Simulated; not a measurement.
# CdS (P6_3mc): a single-point run

Aim: a sound single-point run of CdS (P6_3mc). The structure is shown as the input types it.

Program: an electronic-structure code. Level of theory: DFT PBE, scalar-relativistic, plane waves, PAW. These are calculated values, not measurements.

2 further runs of the same task are left out: 2 set aside as unsound or not needed. Runs told in other sessions of the task aren't counted.

### Step 1. The starting structure

The structure is hexagonal, space group P6_3mc (No. 186). Conventional cell: a = 4.197 Å, b = 4.197 Å, c = 6.828 Å, α = 90.00°, β = 90.00°, γ = 120.00°. Around Cd (site symmetry 3m) lie 4 S at 2.57 Å. S (site symmetry 3m) is surrounded by 4 Cd at 2.57 Å.

Structure file:

```
CELL_PARAMETERS angstrom
4.19703 0.00000 0.00000
-2.09851 3.63473 0.00000
0.00000 0.00000 6.82788
ATOMIC_POSITIONS crystal
Cd 0.33333 0.66667 0.00417
Cd 0.66667 0.33333 0.50417
S 0.33333 0.66667 0.38083
S 0.66667 0.33333 0.88083
```

### Step 2. Input and run

File input.yaml:

```yaml
crystal:
  lattice:
    - [4.197029873288, 2.886754068491e-11, 0.0]
    - [-2.098514936669, 3.634734490696, 0.0]
    - [0.0, 0.0, 6.8278775522]
  atoms:
    - { symbol: Cd, position: [0.3333333333333, 0.6666666666667, 0.0041671622] }
    - { symbol: Cd, position: [0.6666666666667, 0.3333333333333, 0.5041671622] }
    - { symbol: S, position: [0.3333333333333, 0.6666666666667, 0.3808328378] }
    - { symbol: S, position: [0.6666666666667, 0.3333333333333, 0.8808328378] }
basis:
  ecutwfc: 420
  ecutrho_ratio: 4
kpoints:
  mp_grid: { grid: [10, 10, 6] }
hamiltonian:
  xc: pbe
scf:
  occupations: { method: gaussian, width: 5.0 }
  max_iter: 100
output:
  forces: true
  stress: true
```

The run is started by

```
> dft run input.yaml --threads 4 --pin off --max-ram 7168MiB --backend cpu --events-out ev --progress --plain --runs-dir out
```

What happens when this is run?

This run ends as converged. Convergence says nothing about whether the input makes sense.

In the input, scf.occupations.width is 5.0. The width is far wider than usual, so occupations near the Fermi level are blurred and the entropy term grows.

To check: set scf.occupations.width to 0.05.

One of the runs behind this, the PBE single point (4 atoms in its input), took 45 s of wall time on 4 threads of AMD EPYC 7R43 (Zen 3), with a peak memory of 0.73 GiB. The host was shared, so the time is rough. The program was a development build.
